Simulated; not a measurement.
TlF under changes of volume

One of the cells (22.140 Å³/atom); the others are scaled copies at fixed shape and fractional positions:

```
Tl F
1.0
    -1.90200    1.90200    3.06000
     1.90200   -1.90200    3.06000
     1.90200    1.90200   -3.06000
Tl F
1 1
Direct
  0.00000 0.00000 0.00000
  0.50000 0.50000 0.00000
```

- Program: an electronic-structure code
- Functional: PBE
- Potentials or basis: built-in PAW
- Cutoff: 420 eV (not typed: the program's choice for these potentials)
- k mesh: 10 × 10 × 10
- Occupations: fermi-dirac, width 0.05 eV
- Spin: no spin polarisation

```csv
volume (Å³/atom),energy over the lowest point (meV/atom),pressure (GPa),gap on the mesh (eV)
20.811,43.59,5.4,1.82
21.254,30.20,4.3,1.90
21.697,19.63,3.4,1.97
22.140,11.57,2.5,2.04
22.583,5.78,1.7,2.11
23.025,?,?,?
23.468,0.00,0.4,2.24
```

Problem. What does the run at 23.025 Å³/atom give?

Solution. Energy over the lowest point 2.00 meV/atom; pressure 1.0 GPa; gap on the mesh 2.18 eV.

Worked out: A Birch-Murnaghan fit of order 3 (a polynomial in V^(-2/3)) to the other rows has its minimum at 23.80 Å³/atom, just outside them, with B0 = V·E''(V) = 29 GPa and B' = 5.0 at fixed shape and positions, which overstates the stiffness. It gives 1.99 meV/atom at 23.025 Å³/atom, against the run's 2.00, and -dE/dV = 1.0 GPa, against 1.0. A straight line through the other rows of the gap, of slope 3.48 eV per unit of ln V (its deformation potential), gives 2.18 eV, against the run's 2.18.

Energies are extrapolated to zero smearing.

Caveats: spin-orbit coupling is left out, which as a rule narrows the gap of such compounds by several tenths of an eV.

A mesh can miss the band edges.

Timing: 7 timed runs behind this (PBE single point; inputs of 2 atoms) took 1.8 to 2.5 s of wall time each (median 1.9 s), on 2 threads of Arm Neoverse V1. Launch command: `dft run input.yaml --threads 2 --pin off --max-ram 5120MiB --backend cpu --events-out ev --progress --plain --runs-dir out`. The hosts were shared, and the program was a development build.
